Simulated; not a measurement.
## CsI, one cell by several methods

```
Cs I
1.0
     4.66521    0.00000    0.00000
     0.00000    4.66521    0.00000
     0.00000    0.00000    4.66521
Cs I
1 1
Direct
  0.00000 0.00000 0.00000
  0.50000 0.50000 0.50000
```

Atoms are numbered in the order listed.

The cell is the one relaxed in the Materials Project (mp-1056920), not relaxed further here; entries there can be hypothetical.

Spin–orbit coupling is left out, though it moves levels of the heavy atoms by tenths of an eV or more.

Levels of theory: DFT, r2SCAN, PAW with the program's default frozen-core files, scalar-relativistic; DFT, r2SCAN, all-electron LAPW, scalar-relativistic.

For PAW: a Γ-centred 7×7×7 k mesh, Fermi–Dirac smearing of 0.02 eV, cutoff 500 eV, no spin polarisation; the PAW files were made with PBE, and the program remakes their frozen cores for this functional. LAPW targets a basis error of 1 meV/atom. The runs share mesh, smearing and spin set-up. Plane-wave (PAW) pressures include the program's estimate of the Pulay term.

Stress and pressure are positive in compression.

Levels count from the top of the valence band.

PAW results:

| quantity | PAW |
| --- | --- |
| pressure (GPa) | -0.39 |
| band gap (eV) | 4.388 |
| highest filled level at X (eV) | -0.201 |
| lowest empty level at X (eV) | 5.684 |
| highest filled level at R (eV) | -1.161 |
| lowest empty level at R (eV) | 7.544 |

What does all-electron LAPW give for the same quantities?


| quantity | LAPW |
| --- | --- |
| pressure (GPa) | -0.39 |
| band gap (eV) | 4.387 |
| highest filled level at X (eV) | -0.201 |
| lowest empty level at X (eV) | 5.684 |
| highest filled level at R (eV) | -1.161 |
| lowest empty level at R (eV) | 7.546 |

Of two timed runs behind this (inputs of 2 atoms), the shorter took 13 s of wall time and the longer 18 s, on one thread (processor not recorded). The program was a development build.
